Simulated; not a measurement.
A plane-wave DFT run (scalar-relativistic PAW potentials unless the input names others): input and command.

```yaml
crystal:
  lattice:
    - [3.9248822083, 0.0, 0.0]
    - [-1.9624411042, 3.3990476993, 0.0]
    - [0.0, 0.0, 6.10287456]
  atoms:
    - { symbol: LIx, position: [0.6666666667, 0.3333333333, 0.876017] }
    - { symbol: Li, position: [0.3333333333, 0.6666666667, 0.376017] }
    - { symbol: Cl, position: [0.6666666667, 0.3333333333, 0.498984] }
    - { symbol: Cl, position: [0.3333333333, 0.6666666667, 0.998984] }
basis:
  ecutwfc: 420
kpoints:
  mp_grid: { grid: [9, 9, 4] }
hamiltonian:
  xc: pbesol
scf:
  occupations: { method: gaussian, width: 0.05 }
  max_iter: 50
output:
  forces: true
  eigenvalues: true
  stress: true
```

```bash
dft run input.yaml --threads 1 --pin off --max-ram 1228MiB --backend cpu --events-out ev --progress --plain --runs-dir out
```

Q: Will this input run?

A: The program refuses it, because of an unknown element (crystal.atoms[0].symbol: "Li" → "LIx"). With the sound run's settings it is accepted.

Abridged log:
```
Error: YAML parse error: error: line 7 column 17: `LIx` is not an element symbol (H … Og, case-exact)
 --> <input>:7:17
  |
5 |     - [0.0, 0.0, 6.10287456]
6 |   atoms:
7 |     - { symbol: LIx, position: [0.6666666667, 0.3333333333, 0.876017] }
  |                 ^ `LIx` is not an element symbol (H … Og, case-exact)
8 |     - { symbol: Li, position: [0.3333333333, 0.6666666667, 0.376017] }
9 |     - { symbol: Cl, position: [0.6666666667, 0.3333333333, 0.498984] }
  |
```